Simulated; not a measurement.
## Structure relaxation of Sn

Method: DFT r2SCAN, scalar-relativistic, plane waves, PAW.

The start is a database structure of Sn, space group I4/mmm (No. 139).

The final relaxation ran on this input, with the default PAW datasets:

```yaml
crystal:
  lattice:
    - [-2.029189411, 2.029189411, 1.6607599896]
    - [2.029189411, -2.029189411, 1.6607599896]
    - [2.029189411, 2.029189411, -1.6607599896]
  atoms:
    - { symbol: Sn, position: [0.0, 0.0, 0.0] }
basis:
  ecutwfc: 500
kpoints:
  mp_grid: { grid: [16, 16, 16] }
hamiltonian:
  xc: r2scan
scf:
  occupations: { method: gaussian, width: 0.1 }
output:
  forces: true
  stress: true
  eigenvalues: true
relax:
  adjacent_minimum: "off"
  f_tol: 0.01
  max_steps: 80
  cell: { stress_tol: 0.05 }
```

It can be run as:

```bash
dft run input.yaml --threads 1 --pin off --backend cpu --events-out ev --progress --plain --runs-dir out  # memory cap (--max-ram) not shown
```

End of the output:

```
SCF converged after 4 iterations
Free energy (F): -6038.411411 eV
Harris-Foulkes:  -6038.411411 eV  (|F-HF|=7.28e-12)
Internal energy: -6038.408973 eV  (E = F + TS)
E sigma→0 (E₀):  -6038.410192 eV
Entropy (-TS):   -0.002437 eV (-2.437 meV/atom)
Fermi energy:    10.805685 eV
--- Per-component energies (eV) ---
  E_band       = -90.051013
  E_kinetic    = 185.758109
  E_local      = -827.026772  (includes V_loc(G=0)·N_el)
  E_nonlocal   = -33.122921
  E_hartree    = 521.984846
  E_xc         = -374.981702
  E_vxc        = -104.924619  (∫ρ·V_xc dr)
  E_paw        = -4157.767091  (= ΣΔE_a)
  E_vpaw       = -361.454806  (= ΣTr[D̂ρ^β])
  E_aug_tail   =  0.000000  (compensation charges beyond the density's cutoff)
  E_vtau       = 6.750318  (kinetic-family band-sum trace: ∫τ·v_τ [+ j·A + Jᵃ·Aᵃ] dr)
  E_ewald      = -1353.988761
  E_core_change = 0.735320  (= ΣΔE_core)
  E_smearing   = -0.002437  (= −TS)
  E_closure    = 0.000000  (closes the sum)
  Σ components = -6038.411411   (vs F -6038.411411, Δ=0.00e0)
--- Forces (eV/Å), atoms counted from 1 ---
  atom   1  Sn     0.00000000     0.00000000     0.00000000
  max |Σ_I F_I| component: 3.11e-31 eV/Å
--- Stress (GPa, compression-positive) ---
        0.044711       0.000000       0.000000
        0.000000       0.044711       0.000000
        0.000000       0.000000       0.044043
  P = ⅓ Tr σ = 0.0445 GPa (0.445 kbar)
--- Relaxed structure (2 steps of the walk, 2 accepted, 1 SCFs on fresh bases) ---
  F+E_penalty+E_count = -6038.41141058 eV   max|allowed force component| = 0.000e0 eV/Å   (the final SCF, on the basis selected at the relaxed cell)
  cell:  # Å, volume = 27.1448 Å³
    - [-2.024487, 2.024487, 1.655756]
    - [2.024487, -2.024487, 1.655756]
    - [2.024487, 2.024487, -1.655756]
  atoms:
    - { symbol: Sn, position: [0.0, 0.0, 0.0] }
```

Absolute energies hang on the potentials; compare differences alone.

The result has space group I4/mmm (No. 139). Around Sn lie 10 Sn at 3.31 Å and 4 Sn at 4.05 Å.

It lies 0.23 eV/atom above the element's standard state at the same level.

The k mesh leaves about 4 meV/atom of noise in metals.

A structure relaxed within its symmetry needn't be a true minimum.

Run times: 3 timed runs behind this took 2.9 to 39 s of wall time each, on one thread (processor not recorded). Among them: r2SCAN single point, 2.9 s; r2SCAN cell relaxation, 39 s. Each time covers all that its run computed. The program was a development build.
